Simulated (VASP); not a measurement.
Wanted: the native input for a VASP 6.6.1 run.

- Task: relaxation of cell and atoms
- Functional: PBEsol
- Potentials or basis: VASP PAW PBE potentials, release 64 (Te, Pd)
- Cutoff: 520 eV
- k mesh: 9 × 9 × 6
- Occupations: gaussian, width 0.02 eV
- Spin: collinear spin, ferromagnetic start
- Starting moments: [0, 0, 1, 1] μB
- Further INCAR settings: ALGO = Fast; EDIFF = 1e-07; IBRION = 2; EDIFFG = -0.002; NSW = 80; ISIF = 3

The structure of TePd lies in POSCAR:

```
TePd                                    
1.0
    4.1575407191      0.0000000000      0.0000000000
   -2.0787703596      3.6005358810      0.0000000000
   -0.0000000000     -0.0000000000      5.6086042577
  Te              Pd            
     2     2
Direct
     0.3333333300000021    0.6666666699999979    0.2500000000000000
     0.6666666699999979    0.3333333300000021    0.7500000000000000
     0.0000000000000000    0.0000000000000000    1.0000000000000000
     0.0000000000000000    0.0000000000000000    0.5000000000000000
```

These files were run (other wordings do the same):

INCAR

```
SYSTEM = TePd
PREC = Accurate
ENCUT = 520
EDIFF = 1E-7
ISMEAR = 0
SIGMA = 0.02
LREAL = .FALSE.
LASPH = .TRUE.
NELM = 150
ALGO = Fast
ISIF = 3
LWAVE = .FALSE.
LCHARG = .FALSE.
ISPIN = 2
MAGMOM = 0 0 1 1
LORBIT = 11
LMAXMIX = 4
GGA = PS
IBRION = 2
NSW = 80
EDIFFG = -0.002
```

KPOINTS

```
regular mesh
0
G
  9 9 6
  0 0 0
```

Potentials or basis: VASP PAW PBE potentials, release 64 (Te, Pd).

Launch:

```sh
$ cat potpaw_PBE.64/Te/POTCAR potpaw_PBE.64/Pd/POTCAR > POTCAR
$ mpirun -np 1 vasp_std > vasp.out
```

It gave:

* Pressure after relaxing: 0.0 GPa
* Band gap on the k mesh: none (metal or under the smearing width)
* Net moment: 0.00 μB per cell
* Valence electrons inside the program's atomic spheres: Te 3.30; Pd 9.52

Caveat: the relaxation stopped at its first step, so nothing moved; the PAW data sets were made with another functional, which shifts forces and pressure a little.

Wall time 70 s on 1 thread of Intel(R) Xeon(R) 6975P-C (Granite Rapids), with other jobs on the host, peak memory 0.31 GiB.
